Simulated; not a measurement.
ZrBrN:

```xyz
6
Lattice="3.6197 0.0000 0.0000 0.0000 4.1193 0.0000 0.0000 0.0000 9.0224" Properties=species:S:1:pos:R:3 pbc="T T T"
Zr    1.8099    0.0000    8.1381
Zr    0.0000    2.0596    0.8842
Br    1.8099    2.0596    2.9761
Br    0.0000    0.0000    6.0463
N     1.8099    2.0596    8.7471
N     0.0000    0.0000    0.2753
```

The cell is a database's computed one.

```yaml
Program: an electronic-structure code
Task: relaxation of cell and atoms
Functional: PBEsol
Potentials_or_basis: built-in PAW
Cutoff: "420 eV (not typed: the program's choice for these potentials)"
k_mesh: 7 × 7 × 3
Occupations: fermi-dirac, width 0.05 eV
Spin: no spin polarisation
```

At the start: volume 22.42 Å³/atom.

Problem. Where does the relaxation end?

Solution. It ends after 6 steps and the volume is 22.11 Å³/atom (-1.4 %); space group Pmmn (No. 59, to 0.05 Å).

Step by step:
```tsv
step	energy change (eV)	largest force (eV/Å)	volume (Å³)
1	0.0000	0.2346	134.53
2	-0.0169	0.1436	132.27
3	-0.0218	0.0187	132.45
4	-0.0217	0.0065	132.69
5	-0.0218	0.0006	132.63
6	-0.0201	0.0004	132.63
```

Final structure:
```cif
data_structure
_symmetry_space_group_name_H-M 'P 1'
_symmetry_Int_Tables_number 1
_cell_length_a 3.5866
_cell_length_b 4.1023
_cell_length_c 9.0145
_cell_angle_alpha 90.000
_cell_angle_beta 90.000
_cell_angle_gamma 90.000
_cell_volume 132.63
loop_
_atom_site_label
_atom_site_type_symbol
_atom_site_fract_x
_atom_site_fract_y
_atom_site_fract_z
_atom_site_occupancy
Zr1 Zr 0.50000 0.00000 0.90297 1
Zr2 Zr 0.00000 0.50000 0.09703 1
Br1 Br 0.50000 0.50000 0.32749 1
Br2 Br 0.00000 0.00000 0.67251 1
N1 N 0.50000 0.50000 0.96860 1
N2 N 0.00000 0.00000 0.03140 1
```

Caveat: the plane-wave basis is chosen anew once the cell has moved, so the energies of steps on either side of that aren't comparable; this functional lacks dispersion, which binds the layers, so the pressure and a relaxed spacing across them are unreliable; the PAW data sets come from PBE, with cores solved anew for the run's functional, which leaves a small shift of forces and pressure.

A run of the PBEsol cell relaxation behind this (6 atoms in its input) took 69 s of wall time on 2 threads of Intel Xeon at 2.5 GHz (Skylake/Cascade Lake), with a peak memory of 0.5 GiB. The command was `dft run input.yaml --threads 2 --pin off --max-ram 5632MiB --backend cpu --events-out ev --progress --plain --runs-dir out`. The host was shared, so the time is rough. The program was a development build.
